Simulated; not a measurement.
Barrier of one jump, Ga in AlGaP2

Theory: DFT PBE, scalar-relativistic, plane waves, PAW. Run with 420 eV cutoff, 3×3×3 k-mesh, Gaussian smearing of 0.02 eV, no spin polarisation.

Host crystal, relaxed:

```cif
data_structure
_symmetry_space_group_name_H-M 'P 1'
_symmetry_Int_Tables_number 1
_cell_length_a 3.8961
_cell_length_b 3.8961
_cell_length_c 5.5020
_cell_angle_alpha 90.000
_cell_angle_beta 90.000
_cell_angle_gamma 90.000
_cell_volume 83.52
loop_
_atom_site_label
_atom_site_type_symbol
_atom_site_fract_x
_atom_site_fract_y
_atom_site_fract_z
_atom_site_occupancy
Al1 Al 0.50000 0.50000 0.50000 1
Ga1 Ga 0.00000 0.00000 0.00000 1
P1 P 0.00000 0.50000 0.25116 1
P2 P 0.50000 0.00000 0.74884 1
```

In a supercell of 16 host sites, interstitial Ga hops to an equivalent place, moving 3.89 Å between the relaxed ends. Climbing-image nudged elastic band at fixed cell with images 0 (start) to 6 (end), the path measured over all atoms, converged to 0.05 eV/Å; the order of the saddle wasn't checked, and the small cell leaves errors of about a tenth of an eV.

Supercell rows in host cell vectors: 1 1 1; 1 -1 -1; -1 1 -1. Ga was set at (0.500, 0.500, 0.000) of the host cell.

At the relaxed start Ga has 4 P at 2.45 Å, 1 Al at 2.81 Å, 1 Al at 2.82 Å, 1 Ga at 2.83 Å, 3 Ga at 2.84 Å.

A cell with an odd number of electrons and no spin polarisation is a metal by construction and may be lower with spin.

Question: What barrier does the band give, and what surrounds the atom at the top?

Answer: 0.51 eV at image 1, where Ga has 1 P at 2.39 Å, 2 P at 2.45 Å, 2 Ga at 2.52 Å, 1 Al at 2.53 Å, 1 P at 3.16 Å. An image lies below the start, so the start isn't the lowest place along this path.

Cost: 1 run of about 48 core-minutes, on Arm Neoverse V1 (shared hosts).